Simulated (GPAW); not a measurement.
Wanted: an ASE script for a GPAW 26.7.0 run.

- Task: relaxation of cell and atoms
- Functional: PBEsol
- Dispersion: D4
- Potentials or basis: PAW data sets generated in the run's folder for this functional
- Cutoff: 800 eV
- Basis: pw
- k mesh: 10 × 10 × 10
- Occupations: fermi-dirac, width 0.05 eV
- Spin: no spin polarisation
- Maxiter: 150
- Optimizer: BFGS
- Fmax: 0.02 eV/Å
- Max steps: 60
- Convergence: density=1e-05 forces=0.0001

AlN:

```
CELL_PARAMETERS angstrom
0.00000 2.18399 2.18399
2.18399 0.00000 2.18399
2.18399 2.18399 0.00000
ATOMIC_POSITIONS crystal
Al 0.00000 0.00000 0.00000
N 0.25000 0.25000 0.25000
```

Measurements of this composition are mostly on another form, of space group No. 186.

One way to write it, as run:

run.py

```python
from ase import Atoms
from ase.calculators.mixing import SumCalculator
from ase.filters import FrechetCellFilter
from ase.io import write
from ase.optimize import BFGS
from dftd4.ase import DFTD4
from gpaw import GPAW, PW, setup_paths

setup_paths.insert(0, '.')

atoms = Atoms(['Al', 'N'],
              cell=[[0.0, 2.1839935596, 2.1839935596],
                    [2.1839935596, 0.0, 2.1839935596],
                    [2.1839935596, 2.1839935596, 0.0]],
              scaled_positions=[[0.0, 0.0, 0.0],
                                [0.25, 0.25, 0.25]],
              pbc=True)

calc = GPAW(mode=PW(800),
            xc='PBEsol',
            kpts={'size': (10, 10, 10), 'gamma': True},
            occupations={'name': 'fermi-dirac', 'width': 0.05},
            nbands=11,
            convergence={'density': 1e-05, 'forces': 0.0001},
            maxiter=150,
            txt='gpaw.txt')
atoms.calc = SumCalculator([calc, DFTD4(method='pbesol')])
opt = BFGS(FrechetCellFilter(atoms), trajectory='relax.traj', logfile='-')
done = opt.run(fmax=0.02, steps=60)
calc.write('gs.gpw')
write('result.traj', atoms)
print('Converged:', done)
print('Cell:', atoms.cell.cellpar().round(4))
print('Volume:', round(atoms.get_volume(), 4))
print(atoms.get_scaled_positions().round(5))
```

Potentials or basis: PAW data sets generated in the run's folder for this functional, pw.

Run with:

```console
$ gpaw-setup -f PBEsol Al N
$ OMP_NUM_THREADS=1 python run.py
```

Results of the run:

* Relaxed volume: 10.41 Å³/atom
* Relaxed cell: a = 3.088 Å, b = 3.088 Å, c = 3.088 Å, α = 60.00°, β = 60.00°, γ = 60.00°
* Space group after relaxing (to 0.05 Å): F-43m (No. 216)
* Energy gained by relaxing: 0.0 meV/atom
* Ionic steps: 2
* Pressure after relaxing: -0.3 GPa
* Band gap on the k mesh: 3.18 eV, indirect (least direct gap 4.15 eV)
* Dispersion energy per atom: -0.174 eV

Caveat: the real-space grid changes only in steps as the cell moves.

Wall time 44 s on 1 thread of Arm Neoverse V2, with other jobs on the host, peak memory 0.21 GiB.
